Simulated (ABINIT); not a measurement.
Write the native input for ABINIT 10.8.3 (patched build) that does the following.

* Task: equation of state
* Functional: PBE
* Potentials or basis: PseudoDojo NC SR PBE v0.4 stringent
* Cutoff: 1143 eV
* k mesh: 8 × 8 × 8
* Occupations: fermi-dirac, width 0.05 eV
* Spin: no spin polarisation

The system is TiPd.

```xyz
2
Lattice="3.1800 0.0000 0.0000 0.0000 3.1800 0.0000 0.0000 0.0000 3.1800" Properties=species:S:1:pos:R:3 pbc="T T T"
Pd    0.0000    0.0000    0.0000
Ti    1.5900    1.5900    1.5900
```

These files were run (other wordings do the same):

run.abi

```
# Datasets: one volume each
ndtset 7
getwfk -1
scalecart1 3*0.9795861087
scalecart2 3*0.9864848297
scalecart3 3*0.9932883884
scalecart4 3*1.0000000000
scalecart5 3*1.0066227096
scalecart6 3*1.0131594038
scalecart7 3*1.0196128224

# Pseudopotentials
pp_dirpath "./"
pseudos "Pd.upf, Ti.upf"

# Structure
acell 3*1.0
rprim
     6.0093290763     0.0000000000     0.0000000000
     0.0000000000     6.0093290763     0.0000000000
     0.0000000000     0.0000000000     6.0093290763
ntypat 2
znucl 46 22
natom 2
typat 1 2
xred
     0.0000000000     0.0000000000     0.0000000000
     0.5000000000     0.5000000000     0.5000000000

# Plane-wave basis
ecut 1142.878222 eV

# k points
kptopt 1
ngkpt 8 8 8
nshiftk 1
shiftk 0.0 0.0 0.0

# Exchange and correlation
ixc 11

# Bands and occupations
nband 19
occopt 3
tsmear 0.05 eV

# SCF cycle
nstep 100
tolvrs 1.0e-10

# Output
iomode 3
prtwf 1
prtden 0
prteig 0
prtebands 0
```

Potentials or basis: PseudoDojo NC SR PBE v0.4 stringent.

Launch:

```console
$ abinit run.abi > log 2>&1
```

Results of the run:

```yaml
Equilibrium_volume: 16.02 Å³/atom
Bulk_modulus: 153 GPa
Pressure_derivative_of_the_bulk_modulus: 4.6
```

Caveat: pressures at fixed basis lie under the slope of the energies.

Run time: 8.1 min on 1 thread of Arm Neoverse V1, on a shared host, peak memory 0.13 GiB.
